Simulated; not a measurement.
# YbAl3: relaxation of cell and atoms with PBEsol+D4

YbAl3:

```
Yb Al
1.0
     4.29210    0.00000    0.00000
     0.00000    4.29210    0.00000
     0.00000    0.00000    4.29210
Yb Al
1 3
Cartesian
  0.0000 0.0000 0.0000
  2.1460 0.0000 2.1460
  2.1460 2.1460 0.0000
  0.0000 2.1460 2.1460
```

The cell comes from a database or a generator and needn't be the stable form of this composition.

```yaml
Program: an electronic-structure code
Task: relaxation of cell and atoms
Functional: PBEsol
Dispersion: D4
Potentials_or_basis: built-in PAW
Cutoff: "420 eV (not typed: the program's choice for these potentials)"
k_mesh: 6 × 6 × 6
Occupations: fermi-dirac, width 0.05 eV
Spin: collinear spin, ferromagnetic start
Starting_moments: "[1.0, 0.0, 0.0, 0.0] μB"
```

The relaxed volume is 17.89 Å³/atom and the relaxed cell is a = 4.152 Å, b = 4.152 Å, c = 4.152 Å, α = 90.00°, β = 90.00°, γ = 90.00°. The space group after relaxing (to 0.05 Å) is Pm-3m (No. 221). The energy gained by relaxing is 41.4 meV/atom, the ionic steps are 6 and the pressure after relaxing is 0.0 GPa. The band gap on the k mesh is none (metal or under the smearing width). The net moment is 0.00 μB per cell and the absolute moment is 0.00 μB per cell.

The path:
| step | energy change (eV) | largest force (eV/Å) | volume (Å³) |
| --- | --- | --- | --- |
| 1 | 0.0000 | 0.0000 | 79.07 |
| 2 | -0.1165 | 0.0000 | 67.89 |
| 3 | -0.1652 | 0.0000 | 72.18 |
| 4 | -0.1667 | 0.0000 | 71.60 |
| 5 | -0.1667 | 0.0000 | 71.55 |
| 6 | -0.1655 | 0.0000 | 71.55 |

Final structure:
```
CELL_PARAMETERS angstrom
4.15157 0.00000 0.00000
0.00000 4.15157 0.00000
0.00000 0.00000 4.15157
ATOMIC_POSITIONS crystal
Yb 0.00000 0.00000 0.00000
Al 0.50000 0.00000 0.50000
Al 0.50000 0.50000 0.00000
Al 0.00000 0.50000 0.50000
```

Levels at points of the mesh, in eV from the Fermi level:
Spin up:
```
              k point  band 14  band 15  band 16  band 17  band 18  band 19
   (0.00, 0.00, 0.00)    -0.40    -0.14    -0.14    -0.14     1.70     2.79
  (0.00, 0.00, -0.50)    -0.42    -0.38    -0.38     1.26     1.93     1.93
 (0.00, -0.50, -0.50)    -0.40    -0.37     0.06     0.06     1.68     2.10
(-0.50, -0.50, -0.50)    -0.41    -0.37    -0.37    -0.37    -0.33     1.40
```
Spin down:
```csv
k point,band 12,band 13,band 14,band 15,band 16,band 17,band 18,band 19,band 20,band 21
"(0.00, 0.00, 0.00)",-0.48,-0.48,-0.40,-0.14,-0.14,-0.14,1.70,2.79,2.79,2.79
"(0.00, 0.00, -0.50)",-0.51,-0.48,-0.42,-0.38,-0.38,1.26,1.93,1.93,2.14,3.50
"(0.00, -0.50, -0.50)",-0.40,-0.40,-0.40,-0.37,0.06,0.06,1.68,2.10,3.75,3.92
"(-0.50, -0.50, -0.50)",-0.41,-0.41,-0.41,-0.37,-0.37,-0.37,-0.33,1.40,5.45,5.45
```

Wall time 19 s on 2 threads of Arm Neoverse V1 (shared host), peak memory 0.38 GiB.

Caveat: the plane-wave basis is chosen anew once the cell has moved, so the energies of steps on either side of that aren't comparable; spin-orbit coupling is left out, which moves the levels of the heavy elements; without U or exact exchange the f levels are misplaced, which can close gaps and shift moments and volumes; pairwise dispersion overbinds metals, which lowers pressure and volume; the PAW data sets come from PBE, with cores solved anew for the run's functional, which leaves a small shift of forces and pressure; the starting moments weren't kept. The state reached can hang on the start; a lower one may exist.
